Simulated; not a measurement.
**SCF settings and convergence: Cr2O3**

Cr2O3 is taken as a measured crystal structure (space group R-3c), 10 atoms in the cell. Sizeable forces remain on the atoms, so the positions aren't those of the computed minimum. The computed pressure is over 10 GPa in size, so the cell is far from the computed equilibrium volume. Source: COD entry 9014432, which need not be the ambient phase.

```
Cr O
1.0
     2.43225    1.40426    4.45167
    -2.43225    1.40426    4.45167
     0.00000   -2.80852    4.45167
Cr O
4 6
Direct
  0.34720 0.34720 0.34720
  0.15280 0.15280 0.15280
  0.65280 0.65280 0.65280
  0.84720 0.84720 0.84720
  0.55860 0.94140 0.25000
  0.25000 0.55860 0.94140
  0.94140 0.25000 0.55860
  0.44140 0.05860 0.75000
  0.75000 0.44140 0.05860
  0.05860 0.75000 0.44140
```

Atoms are numbered from 1 in the order listed.

All numbers below come from a development build ahead of 0.2.0, DFT, r2SCAN, PAW, plane waves, scalar-relativistic.

* Plane-wave cutoff: 500 eV
* k-point mesh: 4×4×4 (Γ-centred)
* Occupations: Gaussian smearing, 0.03 eV
* Spin: collinear, starting moments Cr1 3.00, Cr2 3.00, Cr3 3.00, Cr4 3.00 μB

Site moments are integrals over atomic spheres and don't add up to the total.

The starting density is a sum of atomic densities. β is the mixing step of the charge; the magnetisation has a step of its own, which the program sets unless it is named.

A semilocal functional without U tends to delocalise d and f electrons, and can give a metal where the real compound is an insulator. Gaps of semilocal functionals run low against measured ones. Only one magnetic start was run, with no search, so the state need not be the lowest.

The run was started with:
```sh
dft run input.yaml --threads 2 --pin off --max-ram 5120MiB --backend cpu --events-out ev --progress --plain --runs-dir out
```

Machine: 2 threads of Arm Neoverse V1 (shared host).

One run per row. The search for lower states is off throughout, and rows that name a mixer don't switch to direct minimisation unless they say so. “A, then B” is a new run with the settings A changed by B. Counts include iterations that the program adds to test a close or to solve more bands, and some failed runs stop two short of their limit.

```csv
settings,iteration limit,outcome,wall time (s),result against the default run
default SCF settings,default,converged in 14 iterations,22,reference
"linear mixing, β 1.0, Kerker",60,not converged after 60 iterations,300,cycles
"linear mixing, β 1.0, Kerker, then preconditioner removed",60,not converged after 60 iterations,510,cycles
"linear mixing, β 1.0, Kerker, then mixing history raised to 8",60,converged in 16 iterations,26,the same free energy
"linear mixing, β 1.0, Kerker, then β lowered to 0.25",60,not converged after 60 iterations,58,slow
"linear mixing, β 1.0, Kerker, then a switch to direct minimisation allowed after 20 iterations, with a limit of 60",60,converged in 30 iterations,280,the same free energy
1 band beyond the filled ones,60,input refused,0.11,inconsistent input (scf.n_extra_bands): n_bands = 47 cannot host the net starting moment ∣Σ_I m_I∣ = 12.0000 μB: [...]
"1 band beyond the filled ones, then 12 bands beyond the filled ones",60,converged in 14 iterations,21,the same free energy
cutoff 60 eV,60,converged in 17 iterations,3.2,"free energy shifted by +243366 meV/atom, so these numbers say nothing of the material, forces change by up to 22.082 eV/Å, pressure -4414.4 GPa against 18.4, moments Cr1 0.00, Cr2 0.00, Cr3 0.00, Cr4 0.00 μB against Cr1 2.40, Cr2 2.40, Cr3 2.40, Cr4 2.40"
"Broyden, β 0.5, preconditioner Kerker scaled by the density of states",60,converged in 13 iterations,22,the same free energy
density-residual threshold 1e-2 eV,default,converged in 8 iterations,16,"the same free energy, the program's other tests kept it going past the loose threshold, forces change by up to 0.010 eV/Å"
"Gaussian smearing, width 0.15 eV",60,converged in 14 iterations,21,"free energy unchanged, zero-width estimate unchanged"
"Broyden, β 0.3, preconditioner Kerker scaled by the density of states",60,converged in 13 iterations,22,the same free energy
"Broyden, β 0.1, history 8, no preconditioner",60,converged in 19 iterations,29,the same free energy
"Broyden, β 0.9, history 8, no preconditioner",60,converged in 13 iterations,23,the same free energy
"linear mixing, β 0.05, no preconditioner",60,not converged after 60 iterations,59,slow
"linear mixing, β 0.05, no preconditioner, then β raised to 0.5",60,not converged after 60 iterations,87,slow
"linear mixing, β 0.05, no preconditioner, then a switch to direct minimisation allowed after 20 iterations, with a limit of 60",60,converged in 26 iterations,84,the same free energy
"linear mixing, β 0.05, no preconditioner, then iteration limit raised to 200",200,converged in 194 iterations,190,the same free energy
"linear mixing, β 0.05, no preconditioner, then Kerker preconditioner added",60,not converged after 60 iterations,58,slow
```

With the default settings (Broyden mixing, preconditioner Resta) the run converges, ferromagnetic, site moments Cr1 2.40, Cr2 2.40, Cr3 2.40, Cr4 2.40 μB, total 12.00 μB per cell, a gap of 1.55 eV on the k-mesh. At the default threshold and band count the same state takes 13 iterations at best (“Broyden, β 0.5, preconditioner Kerker scaled by the density of states”) and 194 at worst (“linear mixing, β 0.05, no preconditioner, then iteration limit raised to 200”). 7 of 20 runs gave no result.
